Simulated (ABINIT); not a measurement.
# B5W2 (R-3m) in ABINIT: reference runs, part 2 of 2

ABINIT 10.8.3 (patched build).

### 3 Single point, PBE

Contents of run.py:

```python
import json, os
import numpy as np
from ase.units import GPa
from ase.calculators.abinit import Abinit, AbinitProfile
from ase.io import read

atoms = read('B5W2.cif')

profile = AbinitProfile(command='abinit', pp_paths=[os.path.abspath('pseudos')])
params = dict(
    pps='pawxml', xc='PBE',
    ecut=435.3822,
    pawecutdg=870.7644,
    kptopt=1,
    ngkpt=[10, 10, 10],
    nshiftk=1,
    shiftk=[0.0, 0.0, 0.0],
    ixc=11,
    nband=26,
    occopt=3,
    tsmear=0.05,
    nstep=100,
    tolvrs=1e-09,
    prtwf=0,
    prtden=0,
)

atoms.calc = Abinit(profile=profile, directory='run', **params)
energy = atoms.get_potential_energy()
forces = atoms.get_forces()
stress = atoms.get_stress()
print(f'energy {energy:.6f} eV')
print('forces (eV/A)')
print(np.round(forces, 5))
print('stress (GPa, Voigt, tension positive)', np.round(stress / GPa, 4))
json.dump(dict(energy=energy, forces=forces.tolist(), stress=stress.tolist(), cell=atoms.cell.tolist(), frac=atoms.get_scaled_positions(wrap=False).tolist()), open('results.json', 'w'))
```

Contents of B5W2.cif:

```cif
data_B5W2
_cell_length_a 7.18998735
_cell_length_b 7.18998735
_cell_length_c 7.18998735
_cell_angle_alpha 24.17302754
_cell_angle_beta 24.17302754
_cell_angle_gamma 24.17302753
_space_group_name_H-M_alt 'P1'
_space_group_name_Hall 'P 1'
_space_group_IT_number 1
loop_
_space_group_symop_operation_xyz
'x,y,z'
loop_
_atom_site_label
_atom_site_type_symbol
_atom_site_symmetry_multiplicity
_atom_site_Wyckoff_symbol
_atom_site_fract_x
_atom_site_fract_y
_atom_site_fract_z
_atom_site_occupancy
W1 W 1 a 0.9250000000 0.9250000000 0.9250000000 1
W2 W 1 a 0.0750000000 0.0750000000 0.0750000000 1
B1 B 1 a 0.5000000000 0.5000000000 0.5000000000 1
B2 B 1 a 0.6670000000 0.6670000000 0.6670000000 1
B3 B 1 a 0.3330000000 0.3330000000 0.3330000000 1
B4 B 1 a 0.8140000000 0.8140000000 0.8140000000 1
B5 B 1 a 0.1860000000 0.1860000000 0.1860000000 1
```

Potentials or basis: JTH PAW PBE v2.0.

The run is started by

```sh
$ python run.py
```

Standard output:

```text
energy -4144.092450 eV
forces (eV/A)
[[-0.49761 -0.10655 -0.0634 ]
 [ 0.49761  0.10655  0.0634 ]
 [-0.      -0.      -0.     ]
 [ 0.39456  0.08449  0.05027]
 [-0.39456 -0.08449 -0.05027]
 [ 0.30731  0.06581  0.03915]
 [-0.30731 -0.06581 -0.03915]]
stress (GPa, Voigt, tension positive) [-25.7271 -29.0757 -29.1797   0.0958   0.4472   0.7515]
```

abinit.in:

```text
ecut 435.3822 eV
ixc 11
kptopt 1
natom 7
nband 26
ngkpt
10 10 10
nshiftk 1
nsppol 1
nstep 100
occopt 3
pawecutdg 870.7644 eV
prtden 0
prtwf 0
shiftk
0.0 0.0 0.0
tolvrs 1e-09
tsmear 0.05 eV
#Definition of the unit cell
acell
1.00000000000000 1.00000000000000 1.00000000000000 Angstrom
rprim
7.18998735000000 0.00000000000000 0.00000000000000
6.55951885598372 2.94425380549198 0.00000000000000
6.55951885546985 1.40462414162980 2.58759763074676
chkprim 0 # Allow non-primitive cells
#Definition of the atom types
ntypat 2
znucl 5 74
#Enumerate different atomic species
typat
 2 2 1 1 1 1 1
pseudos "./pseudos/B.GGA_PBE-JTH.xml,
./pseudos/W.GGA_PBE-JTH.xml"
#Definition of the atoms
xcart
35.50010810523782 7.60182415414570 4.52311203252769
2.87838714366793 0.61636412060641 0.36673881344819
19.18924762445288 4.10909413737605 2.44492542298794
25.59845633102014 5.48153157925965 3.26153051426592
12.78003891788562 2.73665669549245 1.62832033170997
31.24009513260928 6.68960525564821 3.98033858862437
7.13840011629647 1.52858301910389 0.90951225735151
chkexit 1 # abinit.exit file in the running directory terminates after the current SCF
```

abinit.abo:

```text
.Version 10.8.3 of ABINIT
 Symmetries : space group R-3 m (#166); Bravais hR (rhombohedral)
================================================================================
 Values of the parameters that define the memory need of the present run
     intxc =       0    ionmov =       0      iscf =      17    lmnmax =      18
     lnmax =       6     mgfft =      50  mpssoang =       3    mqgrid =    3001
     natom =       7  nloc_mem =       2    nspden =       1   nspinor =       1
    nsppol =       1      nsym =      12    n1xccc =       1    ntypat =       2
    occopt =       3   xclevel =       2
       mpw =        1143          nfft =      125000          nkpt =         116
 PAW method is used; the additional fine FFT grid is defined by:
   mgfftf=        72    nfftf =    373248
[... 329 lines left out ...]
                       3.2545007644E-06  1.5198342742E-05  2.5543270845E-05
           xangst      1.8785848181E+01  4.0227121009E+00  2.3935278084E+00
                       1.5231768796E+00  3.2616584602E-01  1.9406982230E-01
                       1.0154512530E+01  2.1744389735E+00  1.2937988153E+00
                       1.3546119715E+01  2.9007015906E+00  1.7259276196E+00
                       6.7629053452E+00  1.4481763563E+00  8.6167001101E-01
                       1.6531546399E+01  3.5399866488E+00  2.1063044713E+00
                       3.7774786613E+00  8.0889129813E-01  4.8129315930E-01
             xred      9.2499999997E-01  9.2499999997E-01  9.2499999997E-01
                       7.4999999997E-02  7.4999999997E-02  7.4999999997E-02
                       4.9999999998E-01  4.9999999998E-01  4.9999999998E-01
                       6.6699999997E-01  6.6699999997E-01  6.6699999997E-01
                       3.3299999999E-01  3.3299999999E-01  3.3299999999E-01
                       8.1399999997E-01  8.1399999997E-01  8.1399999997E-01
                       1.8599999999E-01  1.8599999999E-01  1.8599999999E-01
 Calculation completed.
```

Wall time 7.8 min (1 thread of Arm Neoverse V1, shared host); peak memory 0.36 GiB.

What came out:

| Property | Result |
| --- | --- |
| Free energy | -4144.0924 eV |
| Pressure | 28.0 GPa |
| Largest force | 0.513 eV/Å |
| Band gap on the k mesh | none (metal or under the smearing width) |

Forces in eV/Å, atoms in the order of the input:
```
W   -0.498 -0.107 -0.063
W    0.498  0.107  0.063
B    0.000  0.000  0.000
B    0.395  0.084  0.050
B   -0.395 -0.084 -0.050
B    0.307  0.066  0.039
B   -0.307 -0.066 -0.039
```

Stress tensor (GPa, compression positive):
```
25.73 -0.75 -0.45
-0.75 29.08 -0.10
-0.45 -0.10 29.18
```

Levels at points of the mesh, in eV from the Fermi level:
| k point | band 17 | band 18 | band 19 | band 20 | band 21 | band 22 | band 23 | band 24 | band 25 | band 26 |
| --- | --- | --- | --- | --- | --- | --- | --- | --- | --- | --- |
| (0.00, 0.00, 0.00) | -4.74 | -3.69 | -3.69 | -2.37 | -2.37 | -1.88 | -0.81 | -0.81 | 0.63 | 0.63 |
| (0.50, 0.00, 0.00) | -6.11 | -5.25 | -4.67 | -1.29 | 0.36 | 0.77 | 1.00 | 2.01 | 2.35 | 2.94 |
| (0.50, 0.50, 0.00) | -6.40 | -5.87 | -4.83 | -1.61 | 0.34 | 0.60 | 2.02 | 2.05 | 2.26 | 2.66 |
| (0.50, 0.50, 0.50) | -4.67 | -3.50 | -3.50 | -2.53 | -2.30 | -2.30 | -0.21 | -0.21 | -0.03 | -0.03 |

Caveat: so large a pressure means that the cell lies far from this level's equilibrium, or that cutoff or potentials fall short; the atomic spheres overlap. The run has no spin-orbit coupling, so splittings on W are missing.

### 4 Single point, PBE (atoms moved at random, drawn with an rms of 0.05 Å)

Contents of run.abi:

```
pp_dirpath "./"
pseudos "W.GGA_PBE-JTH.xml, B.GGA_PBE-JTH.xml"

acell 13.5871069335 13.5871069335 13.5871069334
rprim
     0.2093884073     0.1208904533     0.9703308679
    -0.2093884073     0.1208904533     0.9703308679
     0.0000000000    -0.2417809066     0.9703308679
ntypat 2
znucl 74 5
natom 7
typat 1 1 2 2 2 2 2
xred
     0.9169050000     0.9314000000     0.9238390000
     0.0817490000     0.0825260000     0.0600970000
     0.4892200000     0.5107730000     0.5061830000
     0.6742370000     0.6580370000     0.6674570000
     0.3472130000     0.3291930000     0.3228720000
     0.7967090000     0.8393840000     0.8009390000
     0.2116290000     0.1720430000     0.1745580000
chkprim 0
chksymtnons 0
tolsym 1.0e-6

ecut 16.0
pawecutdg 32.0
pawovlp 30

kptopt 1
ngkpt 10 10 10
nshiftk 1
shiftk 0.0 0.0 0.0

ixc 11

nband 26
occopt 3
tsmear 0.05 eV

nstep 100
tolvrs 1.0e-9

iomode 3
prtwf 0
prtden 0
prteig 0
prtebands 0
```

The run is started by

```sh
$ abinit run.abi > log 2>&1
```

It took 38 min on 1 thread of Arm Neoverse V1, shared host; peak memory 0.65 GiB.

The run converged. Its results:

| Item | Value |
| --- | --- |
| Free energy | -4144.0116 eV |
| Pressure | 29.1 GPa |
| Largest force | 0.972 eV/Å |
| Band gap on the k mesh | none (metal or under the smearing width) |

Forces on the atoms (eV/Å):
```
W    0.668  0.131 -0.271
W   -0.281 -0.070  0.379
B    0.318  0.271 -0.054
B   -0.129  0.539  0.424
B   -0.320 -0.461 -0.519
B    0.374  0.048  0.620
B   -0.631 -0.459 -0.580
```

Stress tensor (GPa, compression positive):
```
30.55  0.06  3.68
 0.06 30.18 -0.56
 3.68 -0.56 26.54
```

Levels at points of the mesh, in eV from the Fermi level:
| k point | band 17 | band 18 | band 19 | band 20 | band 21 | band 22 | band 23 | band 24 | band 25 | band 26 |
| --- | --- | --- | --- | --- | --- | --- | --- | --- | --- | --- |
| (0.00, 0.00, 0.00) | -4.34 | -3.94 | -3.17 | -2.48 | -2.29 | -1.97 | -0.93 | -0.48 | 0.38 | 0.75 |
| (0.50, 0.00, 0.00) | -6.08 | -5.36 | -4.68 | -1.26 | 0.24 | 0.77 | 1.10 | 2.00 | 2.32 | 2.91 |
| (0.00, 0.50, 0.00) | -6.20 | -5.30 | -4.60 | -1.36 | 0.20 | 0.56 | 1.10 | 1.98 | 2.33 | 2.95 |
| (0.50, 0.50, 0.00) | -6.27 | -5.80 | -4.80 | -1.71 | 0.21 | 0.48 | 1.99 | 2.02 | 2.21 | 2.68 |
| (0.00, 0.00, 0.50) | -6.13 | -5.20 | -4.61 | -1.44 | 0.26 | 0.62 | 1.17 | 1.97 | 2.33 | 2.84 |
| (0.50, 0.00, 0.50) | -6.31 | -5.87 | -4.82 | -1.73 | 0.28 | 0.48 | 2.00 | 2.11 | 2.22 | 2.55 |
| (0.00, 0.50, 0.50) | -6.39 | -5.88 | -4.82 | -1.67 | 0.35 | 0.69 | 2.03 | 2.07 | 2.24 | 2.68 |
| (0.50, 0.50, 0.50) | -4.37 | -3.81 | -2.95 | -2.68 | -2.29 | -2.27 | -0.44 | -0.15 | -0.08 | 0.35 |

Caveat: the atomic spheres overlap. Spin-orbit coupling is left out, which matters for the levels of W.
